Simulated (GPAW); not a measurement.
# InP (Fm-3m) in GPAW: reference runs

Reference runs on InP: the cell as given and a disturbed copy.

Program: GPAW 26.7.0. These are calculated values, not measurements. Logs are shortened: lines on timing, memory, paths and dates and some standing lists are left out, and cuts for length are marked. The log counts tension as positive stress, the text compression.

### 1 The structure

Symmetry: Fm-3m, No. 225, cubic system. Conventional cell: a = 5.538 Å, b = 5.538 Å, c = 5.538 Å, α = 90.00°, β = 90.00°, γ = 90.00°. In (site symmetry m-3m) is surrounded by 6 P at 2.77 Å. Around P (site symmetry m-3m) lie 6 In at 2.77 Å.

Measurements of this composition are mostly on another form, of space group No. 216.

### 2 Single point, PBE

The input, run.py:

```python
from ase import Atoms
from ase.dft.bandgap import bandgap
from ase.io import write
from ase.units import Bohr, GPa
from gpaw import GPAW, PW
from gpaw.elf import elf_from_dft_calculation

atoms = Atoms(['In', 'P'],
              cell=[[0.0, 2.768834, 2.768834],
                    [2.768834, 0.0, 2.768834],
                    [2.768834, 2.768834, 0.0]],
              scaled_positions=[[0.0, 0.0, 0.0],
                                [0.5, 0.5, 0.5]],
              pbc=True)

calc = GPAW(mode=PW(600),
            xc='PBE',
            kpts={'size': (8, 8, 8), 'gamma': True},
            occupations={'name': 'fermi-dirac', 'width': 0.05},
            nbands=18,
            convergence={'density': 1e-05, 'energy': 1e-05},
            maxiter=150,
            txt='gpaw.txt')
atoms.calc = calc
energy = atoms.get_potential_energy()
forces = atoms.get_forces()
stress = atoms.get_stress()
calc.write('gs.gpw')
write('result.traj', atoms)
print(f'Energy: {energy:.6f} eV')
print('Forces (eV/A):')
print(forces.round(4))
print('Stress (GPa):', (stress / GPa).round(3))
print('Fermi level:', round(calc.get_fermi_level(), 4), 'eV')
print(f'Gap: {bandgap(calc)[0]:.4f} eV, direct: {bandgap(calc, direct=True)[0]:.4f} eV')

# fields on the real-space grid
write('density.cube', atoms, data=calc.get_pseudo_density() * Bohr**3)
write('potential.cube', atoms, data=calc.get_electrostatic_potential())
write('elf.cube', atoms, data=elf_from_dft_calculation(calc).data)
```

Potentials or basis: GPAW PAW data sets (gpaw-data 1.2.1), pw.

Started as:

```console
OMP_NUM_THREADS=1 python run.py
```

gpaw.txt:

```text
__  _  _
 | _ |_)|_||  |
 |__||  | ||/\| - 26.7.0

Input parameters:
  mode=PW(ecut=600.0),
  convergence={'density': 1e-05, 'energy': 1e-05},
  kpts=MonkhorstPack(size=(8, 8, 8), gamma=True),
  maxiter=150,
  nbands=18,
  occupations=Occupations(name='fermi-dirac', width=0.05),
  xc=XC(name='PBE')

Diagonalizing LCAO Hamiltonian
Converting LCAO to pw mode

                P

       In

Atoms  # Å, Bohr magnetons
|   | symbol |        x |        y |        z |    initial magnetic moments |
|---|--------|----------|----------|----------|-----------------------------|
| 0 |     In | 0.000000 | 0.000000 | 0.000000 | ( 0.0000,  0.0000,  0.0000) |
| 1 |      P | 2.768834 | 2.768834 | 2.768834 | ( 0.0000,  0.0000,  0.0000) |

Unit cell  # Å
| periodic |        x |        y |        z |  lengths |    angles |
|----------|----------|----------|----------|----------|-----------|
|      yes | 0.000000 | 2.768834 | 2.768834 | 3.915723 | 60.000000 |
|      yes | 2.768834 | 0.000000 | 2.768834 | 3.915723 | 60.000000 |
|      yes | 2.768834 | 2.768834 | 0.000000 | 3.915723 | 60.000000 |

Number of symmetries: 48
Symmetry operations  # r_c * U_cc + t_c -> r_c
|    | kind |            matrix            |
|----|------|------------------------------|
|  0 |  σ   |  1, 0, 0,  1, 0,-1,  1,-1, 0 |
|  1 |  C2  |  1, 0, 0,  1,-1, 0,  1, 0,-1 |
|  2 |  E   |  1, 0, 0,  0, 1, 0,  0, 0, 1 |
|  3 |  σ   |  1, 0, 0,  0, 0, 1,  0, 1, 0 |
|  4 |  C4  |  1, 0,-1,  1, 0, 0,  1,-1, 0 |
|  5 |  S6  |  1, 0,-1,  1,-1, 0,  1, 0, 0 |
|  6 |  σ   |  1, 0,-1,  0, 1,-1,  0, 0,-1 |
|  7 |  C3  |  1, 0,-1,  0, 0,-1,  0, 1,-1 |
|  8 |  S6  |  1,-1, 0,  1, 0, 0,  1, 0,-1 |
|  9 |  C4  |  1,-1, 0,  1, 0,-1,  1, 0, 0 |
| 10 |  C3  |  1,-1, 0,  0,-1, 1,  0,-1, 0 |
| 11 |  σ   |  1,-1, 0,  0,-1, 0,  0,-1, 1 |
| 12 |  σ   |  0, 1, 0,  1, 0, 0,  0, 0, 1 |
| 13 |  C4  |  0, 1, 0,  0, 1,-1, -1, 1, 0 |
| 14 |  C3  |  0, 1, 0,  0, 0, 1,  1, 0, 0 |
| 15 |  S6  |  0, 1, 0, -1, 1, 0,  0, 1,-1 |
| 16 |  C2  |  0, 1,-1,  1, 0,-1,  0, 0,-1 |
| 17 |  σ   |  0, 1,-1,  0, 1, 0, -1, 1, 0 |
| 18 |  S4  |  0, 1,-1,  0, 0,-1,  1, 0,-1 |
| 19 |  C4  |  0, 1,-1, -1, 1, 0,  0, 1, 0 |
| 20 |  C3  |  0, 0, 1,  1, 0, 0,  0, 1, 0 |
| 21 |  σ   |  0, 0, 1,  0, 1, 0,  1, 0, 0 |
| 22 |  S6  |  0, 0, 1,  0,-1, 1, -1, 0, 1 |
| 23 |  C4  |  0, 0, 1, -1, 0, 1,  0,-1, 1 |
| 24 |  S4  |  0, 0,-1,  1, 0,-1,  0, 1,-1 |
| 25 |  C3  |  0, 0,-1,  0, 1,-1,  1, 0,-1 |
| 26 |  C2  |  0, 0,-1,  0,-1, 0, -1, 0, 0 |
| 27 |  S6  |  0, 0,-1, -1, 0, 0,  0,-1, 0 |
| 28 |  S4  |  0,-1, 1,  1,-1, 0,  0,-1, 0 |
| 29 |  C4  |  0,-1, 1,  0, 0, 1, -1, 0, 1 |
| 30 |  C2  |  0,-1, 1,  0,-1, 0,  1,-1, 0 |
| 31 |  σ   |  0,-1, 1, -1, 0, 1,  0, 0, 1 |
| 32 |  C3  |  0,-1, 0,  1,-1, 0,  0,-1, 1 |
| 33 |  S6  |  0,-1, 0,  0, 0,-1, -1, 0, 0 |
| 34 |  S4  |  0,-1, 0,  0,-1, 1,  1,-1, 0 |
| 35 |  C2  |  0,-1, 0, -1, 0, 0,  0, 0,-1 |
| 36 |  C2  | -1, 1, 0,  0, 1, 0,  0, 1,-1 |
| 37 |  S6  | -1, 1, 0,  0, 1,-1,  0, 1, 0 |
| 38 |  S4  | -1, 1, 0, -1, 0, 1, -1, 0, 0 |
| 39 |  C3  | -1, 1, 0, -1, 0, 0, -1, 0, 1 |
| 40 |  S6  | -1, 0, 1,  0, 0, 1,  0,-1, 1 |
| 41 |  C2  | -1, 0, 1,  0,-1, 1,  0, 0, 1 |
| 42 |  C3  | -1, 0, 1, -1, 1, 0, -1, 0, 0 |
| 43 |  S4  | -1, 0, 1, -1, 0, 0, -1, 1, 0 |
| 44 |  C2  | -1, 0, 0,  0, 0,-1,  0,-1, 0 |
| 45 |  i   | -1, 0, 0,  0,-1, 0,  0, 0,-1 |
| 46 |  σ   | -1, 0, 0, -1, 1, 0, -1, 0, 1 |
| 47 |  C2  | -1, 0, 0, -1, 0, 1, -1, 1, 0 |

BZ-sampling:
  Number of BZ points: 512
  Number of IBZ points: 29

  Monkhorst-Pack size: [8, 8, 8]
  Monkhorst-Pack shift: [0.0625, 0.0625, 0.0625]

K-points  # in reciprocal-cell coordinates
|     |                                coordinates |     weight |
|-----|--------------------------------------------|------------|
|   0 | (  0.00000000,   0.00000000,   0.00000000) | 0.00195312 |
|   1 | (  0.12500000,   0.12500000,   0.00000000) | 0.01171875 |
|   2 | (  0.12500000,   0.12500000,   0.12500000) | 0.01562500 |
|   3 | (  0.25000000,   0.12500000,   0.12500000) | 0.02343750 |
|   4 | (  0.25000000,   0.25000000,   0.00000000) | 0.01171875 |
|   5 | (  0.25000000,   0.25000000,   0.12500000) | 0.04687500 |
|   6 | (  0.25000000,   0.25000000,   0.25000000) | 0.01562500 |
|   7 | (  0.37500000,   0.25000000,  -0.37500000) | 0.04687500 |
|   8 | (  0.37500000,   0.25000000,   0.12500000) | 0.04687500 |
|   9 | (  0.37500000,   0.25000000,   0.25000000) | 0.04687500 |
| ... |                                            |            |
|  28 | (  0.50000000,   0.50000000,   0.50000000) | 0.00781250 |

Plane wave coefficients: 1428
Cutoff: 600.0 eV

Spin-components: 1 (collinear spins)
Bands:           18
Projectors:      11
Spin-degeneracy: 2
Datatype:        complex128

Parallelization:
  kpt:    1
  domain: 1
  band:   1

Density:
  Valence electrons: 18.0
  Components: 1
  Grid points: [24 24 24]
  Charge: 0.0  # |e|

Potential:
  Grid points: [24 24 24]

species:
  In:
    name:    Indium
    Z:       49.0
    valence: 13
    core:    36
    charge:  0.0  # [|e|]
    compensation charges:
      type: gauss
      rc: 0.36  # [Å]
      lmax: 2
    cutoffs:
      filter: 2.09  # [Å]
      core: 2.48  # [Å]
    projectors
    | kind |    occ | energy [eV] | rcut [Å] |
    |------|--------|-------------|----------|
    |   5s |  2.000 |      -8.203 |    1.185 |
    |   5p |  1.000 |      -2.521 |    1.244 |
    |   4d | 10.000 |     -18.629 |    1.148 |
    |    s |        |      19.008 |    1.185 |
    |    p |        |      24.691 |    1.244 |
    |    d |        |       8.583 |    1.148 |

    Using partial waves for In as LCAO basis

  P:
    name:    Phosphorus
    Z:       15.0
    valence: 5
    core:    10
    charge:  0.0  # [|e|]
    compensation charges:
      type: gauss
      rc: 0.30  # [Å]
      lmax: 2
    cutoffs:
      filter: 1.69  # [Å]
      core: 1.81  # [Å]
    projectors
    | kind |    occ | energy [eV] | rcut [Å] |
    |------|--------|-------------|----------|
    |   3s |  2.000 |     -13.968 |    0.953 |
    |   3p |  3.000 |      -5.506 |    0.953 |
    |    s |        |      13.244 |    0.953 |
    |    p |        |      21.705 |    0.953 |
    |    d |        |       0.000 |    0.953 |

    Using partial waves for P as LCAO basis

Reference energy: -169278.333319  # eV

eigensolver:
  PPCG
  Converge bands: occupied
  niter=2

density mixing:
  MSR1-Mixer
  Pratt-step length: 0.05
  Maximum mixing coefficient: 0.75
  Old densities: 10
  SVD Regularization: 0.005
  Good broyden scale: 1.0
  Trust region scale: 1.0
  Backstep threshold: 4.0
  History deletion threshold: 6.0
  Fourier metric: weight=20.0, sigma=0.015

occupation numbers:
  Fermi-Dirac:
    width: 0.0500  # eV

poisson solver:
  ecut: 4800.0  # eV

xc functional:
  name: PBE with 2 nearest neighbor stencil

convergence criteria:
- Maximum integral of absolute [dens]ity change: 1e-05 electrons / valence electron
- Maximum [total energy] change in last 3 cyles: 1e-05 eV / valence electron
- Maximum integral of absolute [eigenst]ate change: 4e-08 eV^2 / valence electron
maximum number of iterations: 150

SCF iterations
|iter     | |      energy | eigst |  dens |
|---------|-|-------------|-------|-------|
|iter:   1| |   -8.424732 | -0.33 |       |
|iter:   2| |   -8.358480 | -2.49 | -1.19 |
|iter:   3| |   -8.125069 | -1.79 | -1.23 |
|iter:   4| |   -8.126145 | -3.54 | -1.87 |
|iter:   5| |   -8.126239 | -3.99 | -2.26 |
|iter:   6| |   -8.126292c| -5.83 | -3.10 |
|iter:   7| |   -8.126282c| -6.58 | -3.68 |
|iter:   8| |   -8.126286c| -7.65c| -4.23 |
|iter:   9| |   -8.126286c| -8.57c| -5.18c|

Converged in 9 steps
Energy contributions relative to reference atoms: (reference = -169278.333319)

Energy contributions:
  Kinetic:          18.367277
  Coulomb:         -16.545626
  Zero:              0.101817
  External:          0.000000
  Xc:              -10.043834
  Entropy:          -0.011840
  Spinorbit:         0.000000
  ----------------------------
  Free energy:      -8.132206
  Extrapolated:     -8.126286

dipole moment: (-18.540874, -18.540874, -18.540874)  # |e|*Ang

Fermi level: 6.823
Eigenvalues  # (at kpt = [0.000, 0.000, 0.000])
| band index |      eig [eV] | occ [0-2] |
|------------|---------------|-----------|
|          0 |        -7.430 |     2.000 |
|          1 |        -7.430 |     2.000 |
|          2 |        -7.409 |     2.000 |
|          3 |        -7.409 |     2.000 |
|          4 |        -7.409 |     2.000 |
|          5 |        -5.285 |     2.000 |
|          6 |         6.440 |     1.999 |
|          7 |         6.440 |     1.999 |
|          8 |         6.440 |     1.999 |
|          9 |         7.251 |     0.000 |
|         10 |        13.811 |     0.000 |
|         11 |        13.811 |     0.000 |
|         12 |        13.811 |     0.000 |
|         13 |        15.168 |     0.000 |
|         14 |        15.168 |     0.000 |
|         15 |        15.169 |     0.000 |
|         16 |        16.550 |     0.000 |
|         17 |        16.590 |     0.000 |

No gap
No difference between direct/indirect transitions

Forces  # eV/Ang
|        x |       y |       z |
|----------|---------|---------|
| -0.00000 | 0.00000 | 0.00000 |  # In   0
|  0.00000 | 0.00000 | 0.00000 |  # P    1

Stress tensor  # eV/Ang^3
|        x |         y |         z |
|----------|-----------|-----------|
| 0.002149 |  0.000000 |  0.000000 |
| 0.000000 |  0.002149 | -0.000000 |
| 0.000000 | -0.000000 |  0.002149 |

# Writing to gs.gpw (mode='')
```

It took 14 s on 1 thread of Intel Xeon Platinum 8488C (Sapphire Rapids), shared host; peak memory 0.16 GiB.

Results:

```
Free energy            : -8.1322 eV
Pressure               : -0.3 GPa
Band gap on the k mesh : none (metal or under the smearing width)
```

Levels at points of the mesh, in eV from the Fermi level:
| k point | band 7 | band 8 | band 9 | band 10 | band 11 | band 12 |
| --- | --- | --- | --- | --- | --- | --- |
| (0.00, 0.00, 0.00) | -0.38 | -0.38 | -0.38 | 0.43 | 6.99 | 6.99 |
| (0.50, 0.50, 0.00) | -5.05 | -2.60 | -2.44 | -2.44 | 3.75 | 9.75 |
| (0.50, 0.50, 0.50) | -6.73 | 0.06 | 0.06 | 2.38 | 3.27 | 3.27 |

### 3 Single point, PBE (atoms moved at random, drawn with an rms of 0.05 Å)

The input, run.py:

```python
from ase.dft.bandgap import bandgap
from ase.io import read, write
from ase.units import GPa
from gpaw import GPAW, PW

atoms = read('InP.xyz')

calc = GPAW(mode=PW(600),
            xc='PBE',
            kpts={'size': (8, 8, 8), 'gamma': True},
            occupations={'name': 'fermi-dirac', 'width': 0.05},
            nbands=18,
            convergence={'density': 1e-05, 'energy': 1e-05},
            maxiter=150,
            txt='gpaw.txt')
atoms.calc = calc
energy = atoms.get_potential_energy()
forces = atoms.get_forces()
stress = atoms.get_stress()
calc.write('gs.gpw')
write('result.traj', atoms)
print(f'Energy: {energy:.6f} eV')
print('Forces (eV/A):')
print(forces.round(4))
print('Stress (GPa):', (stress / GPa).round(3))
print('Fermi level:', round(calc.get_fermi_level(), 4), 'eV')
print(f'Gap: {bandgap(calc)[0]:.4f} eV, direct: {bandgap(calc, direct=True)[0]:.4f} eV')
```

The input, InP.xyz:

```xyz
2
Lattice="0.0000000000 2.7688340000 2.7688340000 2.7688340000 0.0000000000 2.7688340000 2.7688340000 2.7688340000 0.0000000000" Properties=species:S:1:pos:R:3 pbc="T T T"
In     0.0261267176     -0.0289730790     -0.0353358595
P      2.7392379334      2.7764566000      2.8148409457
```

Potentials or basis: GPAW PAW data sets (gpaw-data 1.2.1), pw.

Started as:

```console
OMP_NUM_THREADS=1 python run.py
```

gpaw.txt:

```text
__  _  _
 | _ |_)|_||  |
 |__||  | ||/\| - 26.7.0

Input parameters:
  mode=PW(ecut=600.0),
  convergence={'density': 1e-05, 'energy': 1e-05},
  kpts=MonkhorstPack(size=(8, 8, 8), gamma=True),
  maxiter=150,
  nbands=18,
  occupations=Occupations(name='fermi-dirac', width=0.05),
  xc=XC(name='PBE')

Diagonalizing LCAO Hamiltonian
Converting LCAO to pw mode

               P

       In

Atoms  # Å, Bohr magnetons
|   | symbol |        x |         y |         z |    initial magnetic moments |
|---|--------|----------|-----------|-----------|-----------------------------|
| 0 |     In | 0.026127 | -0.028973 | -0.035336 | ( 0.0000,  0.0000,  0.0000) |
| 1 |      P | 2.739238 |  2.776457 |  2.814841 | ( 0.0000,  0.0000,  0.0000) |

Unit cell  # Å
| periodic |        x |        y |        z |  lengths |    angles |
|----------|----------|----------|----------|----------|-----------|
|      yes | 0.000000 | 2.768834 | 2.768834 | 3.915723 | 60.000000 |
|      yes | 2.768834 | 0.000000 | 2.768834 | 3.915723 | 60.000000 |
|      yes | 2.768834 | 2.768834 | 0.000000 | 3.915723 | 60.000000 |

Number of symmetries: 1
Symmetry operations  # r_c * U_cc + t_c -> r_c
|   | kind |            matrix            |
|---|------|------------------------------|
| 0 |  E   |  1, 0, 0,  0, 1, 0,  0, 0, 1 |

BZ-sampling:
  Number of BZ points: 512
  Number of IBZ points: 260

  Monkhorst-Pack size: [8, 8, 8]
  Monkhorst-Pack shift: [0.0625, 0.0625, 0.0625]

K-points  # in reciprocal-cell coordinates
|     |                                coordinates |     weight |
|-----|--------------------------------------------|------------|
|   0 | (  0.00000000,   0.00000000,   0.00000000) | 0.00195312 |
|   1 | (  0.00000000,   0.00000000,   0.12500000) | 0.00390625 |
|   2 | (  0.00000000,   0.00000000,   0.25000000) | 0.00390625 |
|   3 | (  0.00000000,   0.00000000,   0.37500000) | 0.00390625 |
|   4 | (  0.00000000,   0.00000000,   0.50000000) | 0.00195312 |
|   5 | (  0.00000000,   0.12500000,  -0.37500000) | 0.00390625 |
|   6 | (  0.00000000,   0.12500000,  -0.25000000) | 0.00390625 |
|   7 | (  0.00000000,   0.12500000,  -0.12500000) | 0.00390625 |
|   8 | (  0.00000000,   0.12500000,   0.00000000) | 0.00390625 |
|   9 | (  0.00000000,   0.12500000,   0.12500000) | 0.00390625 |
| ... |                                            |            |
| 259 | (  0.50000000,   0.50000000,   0.50000000) | 0.00195312 |

Plane wave coefficients: 1428
Cutoff: 600.0 eV

Spin-components: 1 (collinear spins)
Bands:           18
Projectors:      11
Spin-degeneracy: 2
Datatype:        complex128

Parallelization:
  kpt:    1
  domain: 1
  band:   1

Density:
  Valence electrons: 18.0
  Components: 1
  Grid points: [24 24 24]
  Charge: 0.0  # |e|

Potential:
  Grid points: [24 24 24]

species:
  In:
    name:    Indium
    Z:       49.0
    valence: 13
    core:    36
    charge:  0.0  # [|e|]
    compensation charges:
      type: gauss
      rc: 0.36  # [Å]
      lmax: 2
    cutoffs:
      filter: 2.09  # [Å]
      core: 2.48  # [Å]
    projectors
    | kind |    occ | energy [eV] | rcut [Å] |
    |------|--------|-------------|----------|
    |   5s |  2.000 |      -8.203 |    1.185 |
    |   5p |  1.000 |      -2.521 |    1.244 |
    |   4d | 10.000 |     -18.629 |    1.148 |
    |    s |        |      19.008 |    1.185 |
    |    p |        |      24.691 |    1.244 |
    |    d |        |       8.583 |    1.148 |

    Using partial waves for In as LCAO basis

  P:
    name:    Phosphorus
    Z:       15.0
    valence: 5
    core:    10
    charge:  0.0  # [|e|]
    compensation charges:
      type: gauss
      rc: 0.30  # [Å]
      lmax: 2
    cutoffs:
      filter: 1.69  # [Å]
      core: 1.81  # [Å]
    projectors
    | kind |    occ | energy [eV] | rcut [Å] |
    |------|--------|-------------|----------|
    |   3s |  2.000 |     -13.968 |    0.953 |
    |   3p |  3.000 |      -5.506 |    0.953 |
    |    s |        |      13.244 |    0.953 |
    |    p |        |      21.705 |    0.953 |
    |    d |        |       0.000 |    0.953 |

    Using partial waves for P as LCAO basis

Reference energy: -169278.333319  # eV

eigensolver:
  PPCG
  Converge bands: occupied
  niter=2

density mixing:
  MSR1-Mixer
  Pratt-step length: 0.05
  Maximum mixing coefficient: 0.75
  Old densities: 10
  SVD Regularization: 0.005
  Good broyden scale: 1.0
  Trust region scale: 1.0
  Backstep threshold: 4.0
  History deletion threshold: 6.0
  Fourier metric: weight=20.0, sigma=0.015

occupation numbers:
  Fermi-Dirac:
    width: 0.0500  # eV

poisson solver:
  ecut: 4800.0  # eV

xc functional:
  name: PBE with 2 nearest neighbor stencil

convergence criteria:
- Maximum integral of absolute [dens]ity change: 1e-05 electrons / valence electron
- Maximum [total energy] change in last 3 cyles: 1e-05 eV / valence electron
- Maximum integral of absolute [eigenst]ate change: 4e-08 eV^2 / valence electron
maximum number of iterations: 150

SCF iterations
|iter     | |      energy | eigst |  dens |
|---------|-|-------------|-------|-------|
|iter:   1| |   -8.418782 | -0.33 |       |
|iter:   2| |   -8.352053 | -2.48 | -1.19 |
|iter:   3| |   -8.115367 | -1.77 | -1.23 |
|iter:   4| |   -8.116394 | -3.53 | -1.86 |
|iter:   5| |   -8.116499 | -4.02 | -2.26 |
|iter:   6| |   -8.116549c| -5.81 | -3.12 |
|iter:   7| |   -8.116542c| -6.64 | -3.68 |
|iter:   8| |   -8.116545c| -7.73c| -4.29 |
|iter:   9| |   -8.116545c| -8.58c| -5.19c|

Converged in 9 steps
Energy contributions relative to reference atoms: (reference = -169278.333319)

Energy contributions:
  Kinetic:          18.679928
  Coulomb:         -16.801228
  Zero:              0.101664
  External:          0.000000
  Xc:              -10.091361
  Entropy:          -0.011097
  Spinorbit:         0.000000
  ----------------------------
  Free energy:      -8.122094
  Extrapolated:     -8.116545

dipole moment: (-18.263717, -0.326717, -0.370152)  # |e|*Ang

Fermi level: 6.820
Eigenvalues  # (at kpt = [0.000, 0.000, 0.000])
| band index |      eig [eV] | occ [0-2] |
|------------|---------------|-----------|
|          0 |        -7.439 |     2.000 |
|          1 |        -7.436 |     2.000 |
|          2 |        -7.417 |     2.000 |
|          3 |        -7.415 |     2.000 |
|          4 |        -7.414 |     2.000 |
|          5 |        -5.291 |     2.000 |
[... 10 lines left out ...]
|         16 |        16.406 |     0.000 |
|         17 |        16.640 |     0.000 |

No gap
No difference between direct/indirect transitions

Forces  # eV/Ang
|        x |        y |        z |
|----------|----------|----------|
| -0.09896 |  0.06332 |  0.15197 |  # In   0
|  0.09895 | -0.06332 | -0.15197 |  # P    1

Stress tensor  # eV/Ang^3
|         x |         y |         z |
|-----------|-----------|-----------|
|  0.000803 | -0.000099 | -0.000225 |
| -0.000099 |  0.002274 |  0.000146 |
| -0.000225 |  0.000146 | -0.002138 |

# Writing to gs.gpw (mode='')
```

Run time: 92 s. Hardware: 1 thread of Intel Xeon Platinum 8488C (Sapphire Rapids), shared host; peak memory 0.33 GiB.

What came out:

| Property | Result |
| --- | --- |
| Free energy | -8.1221 eV |
| Pressure | -0.1 GPa |
| Largest force | 0.192 eV/Å |
| Band gap on the k mesh | none (metal or under the smearing width) |

Forces on the atoms (eV/Å):
```
In  -0.099  0.063  0.152
P    0.099 -0.063 -0.152
```
